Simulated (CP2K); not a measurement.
Runs of CP2K 2026.2 on Ta2O5. Symmetry: Pmmm, No. 47, orthorhombic system. Conventional cell: a = 3.677 Å, b = 3.897 Å, c = 6.217 Å, α = 90.00°, β = 90.00°, γ = 90.00°. Around Ta (site symmetry mmm) lie 6 O at 1.84 to 1.98 Å. Around Ta (site symmetry mmm) lie 6 O at 1.95 to 2.16 Å. O (site symmetry mmm) is surrounded by 2 Ta at 1.95 Å. O (site symmetry mmm) is surrounded by 2 Ta at 1.84 Å. O (site symmetry mmm) is surrounded by 2 Ta at 1.95 Å. O (site symmetry mm2) is surrounded by 3 Ta at 1.98 to 2.16 Å and 1 O at 2.25 Å. 

| level | cutoff radius of the dispersion sum (A) | cutoff of the non-local correlation (Ry) | gap on the mesh (eV) | pressure (GPa) | largest force (eV/Å) |
| --- | --- | --- | --- | --- | --- |
| PBE+D4 | 20 | - | 0.24 | 1.3 | 0.69 |
| PBE+D3(BJ) | 20 | - | 0.24 | 1.2 | 0.71 |
| PBE | - | - | 0.24 | (b) | 0.71 |
| PBE+D3(BJ)+ATM | 20 | - | 0.24 | 1.4 | 0.71 |
| PBE+rVV10 | - | 300 | 0.24 | (a) | 0.71 |
| PBE+D3 | 20 | - | 0.24 | 1.5 | 0.71 |

Alike in all rows: task single point; potentials or basis POTENTIAL_UZH Ta GTH-PBE-q13, O GTH-PBE-q6; DZVP-MOLOPT-PBE-GTH basis; no spin polarisation; cell as given; k mesh 6 × 5 × 4; smearing fermi-dirac 0.05 eV.

Task: Estimate the missing entries.

Result: (a) 2.5; (b) 3.8.

Caveats: spin-orbit coupling is left out, which moves the levels of the heavy elements; an odd mesh through Γ misses points on the zone boundary, where band edges often lie; the basis of atomic orbitals isn't converged, which shifts pressures, moduli and gaps.

A k mesh can miss the band edges, and the runs leave out spin-orbit coupling on Ta.

Timing: 6 timed runs behind this (inputs of 7 atoms) needed 82 s to 2.3 min of wall time each (median 84 s), on one thread of Arm Neoverse V1. Of these: PBE single point, 82 s; PBE+D3(BJ) single point, 83 s; PBE+D3 single point, 83 s; PBE+D4 single point, 84 s. Launch command: `OMP_NUM_THREADS=1 cp2k.psmp -i ta2o5_scf.inp -o ta2o5_scf.out`. Each time covers all that its run computed. The hosts were shared with other jobs.
